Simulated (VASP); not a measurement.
CuO:

```
Cu O
1.0
     1.99097   -2.15355    0.00000
     1.99097    2.15355    0.00000
     0.00000    0.00000    5.15593
Cu O
2 2
Cartesian
  0.9955 -1.0768 0.0000
  0.9955 1.0768 2.5780
  1.9910 0.0000 1.2890
  1.9910 0.0000 3.8669
```

Measurements of this composition are mostly on another form, of space group No. 15.

* Program: VASP 6.6.1
* Task: single point
* Functional: PBE
* Potentials or basis: VASP PAW PBE potentials, release 64 (Cu, O)
* Cutoff: 520 eV
* k mesh: 9 × 9 × 5
* Occupations: fermi-dirac, width 0.05 eV
* Spin: no spin polarisation

On this cell: pressure 2.1 GPa; largest force under 0.003 eV/Å; band gap on the k mesh none (metal or under the smearing width).

The same run follows on a disturbed copy (atoms moved at random, drawn with an rms of 0.05 Å):

```
Cu O
1.0
     1.99097   -2.15355    0.00000
     1.99097    2.15355    0.00000
     0.00000    0.00000    5.15593
Cu O
2 2
Direct
  0.50139 0.99208 0.99690
  0.99817 0.48870 0.49358
  0.49427 0.50718 0.25213
  0.50850 0.50044 0.74135
```

Question: What changes?

Answer: The energy (extrapolated to zero smearing) moves by +7.6 meV/atom; pressure 2.4 GPa; largest force 0.651 eV/Å; band gap on the k mesh none (metal or under the smearing width).

Forces in eV/Å, atoms in the order of the input:
```
Cu   0.297  0.321 -0.094
Cu   0.192  0.069  0.265
O   -0.184 -0.319 -0.537
O   -0.305 -0.070  0.366
```

Stress tensor (GPa, compression positive):
```
 2.71 -1.00 -1.00
-1.00  1.83  0.42
-1.00  0.42  2.55
```

Caveats: the run has no spin polarisation; semilocal functionals often make such compounds metallic where correlation or magnetic order opens a gap, which also shifts bond lengths.

Timing: of two timed runs behind this (PBE single point; inputs of 4 atoms), the shorter took 36 s of wall time and the longer 1.7 min, on one MPI rank of Intel Xeon 6975P-C (Granite Rapids). Launch command: `mpirun -np 1 vasp_std > vasp.out`. The hosts were shared with other jobs, which can slow a run.
